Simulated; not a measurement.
**Cu3Sn: equation of state with PBE**

Crystal: Cu3Sn.

```
Sn Cu
1.0
     0.00000    3.08303    3.08303
     3.08303    0.00000    3.08303
     3.08303    3.08303    0.00000
Sn Cu
1 3
Cartesian
  0.0000 0.0000 0.0000
  1.5415 1.5415 1.5415
  4.6245 4.6245 4.6245
  3.0830 3.0830 3.0830
```

The cell comes from a database or a generator and needn't be the stable form of this composition.

| Item | Value |
| --- | --- |
| Program | unnamed code |
| Task | equation of state |
| Functional | PBE |
| Potentials or basis | built-in PAW |
| Cutoff | 420 eV |
| Density cutoff | 1680 eV |
| k mesh | 8 × 8 × 8 |
| Occupations | fermi-dirac, width 0.05 eV |
| Spin | no spin polarisation |

The equilibrium volume is 14.68 Å³/atom. The bulk modulus is 107 GPa. The pressure derivative of the bulk modulus is 5.3.

Energy against volume, from the lowest point:
| volume (Å³/atom) | energy (meV/atom) |
| --- | --- |
| 13.773 | 21.38 |
| 14.066 | 9.36 |
| 14.359 | 2.44 |
| 14.652 | 0.00 |
| 14.945 | 1.50 |
| 15.238 | 6.51 |
| 15.531 | 14.60 |

All runs of the series together: 5.2 s on 2 threads of AMD EPYC 9R45 96-Core Processor (Zen 5), with other jobs on the host.
